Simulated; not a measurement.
TiAl₂O₅ — ²⁷Al nuclear quadrupole resonance

Cell: a computed structure from the Materials Project (it need not be an observed phase).

Space group Cmcm (No. 63); a = 3.5924, b = 9.3433, c = 9.6664 Å.

```csv
site,Wyckoff,site symmetry,x,y,z
Ti,4c,m2m,0.5000,0.1845,0.7500
Al,8f,m..,0.5000,0.1406,0.4442
O7,8f,m..,0.5000,0.3125,0.5663
O11,8f,m..,0.5000,0.0444,0.6167
O13,4c,m2m,0.5000,0.7652,0.7500
```

One atom of each set is listed; the run and its k-mesh use a cell of 16 atoms with edges of 5.01, 5.01, 9.67 Å.

Computed with an electronic-structure code: DFT, r2SCAN, plane waves and PAW, scalar-relativistic, 500 eV cutoff, Γ-centred 6×6×2 k-points, Fermi–Dirac smearing 0.02 eV.

²⁷Al: I = 5/2, Q = 146.6 mb (year-2017 value). Static lattice, zero field.

Task: The simulated lines lie at 1.38, 1.84 MHz. What are |C_Q|, η and |V_zz| at Al?

Result: For I = 5/2 and η = 0 the lines are 3|C_Q|/20 and twice that; η pulls their ratio below 2. Here |C_Q| = 6.59 MHz, η = 0.66 and |V_zz| = 1.86 × 10²¹ V/m². The calculation gives V_zz positive; the lines don't show the sign. The site has 6 O at 1.83–2.07 Å.

With these PAW files V_zz is typically within 2 to 3 % of all-electron values, but misses above 10 % occur on Al.

Hardware: 1 thread of AMD EPYC 7R43 64-Core Processor (Zen 3) (x86_64; 44 cores open to the job, memory cap 2.5 GiB, no GPU), a shared host with a load of 0.3 a core. Wall time 39 s, CPU time 39 s, peak memory 1.1 GiB.
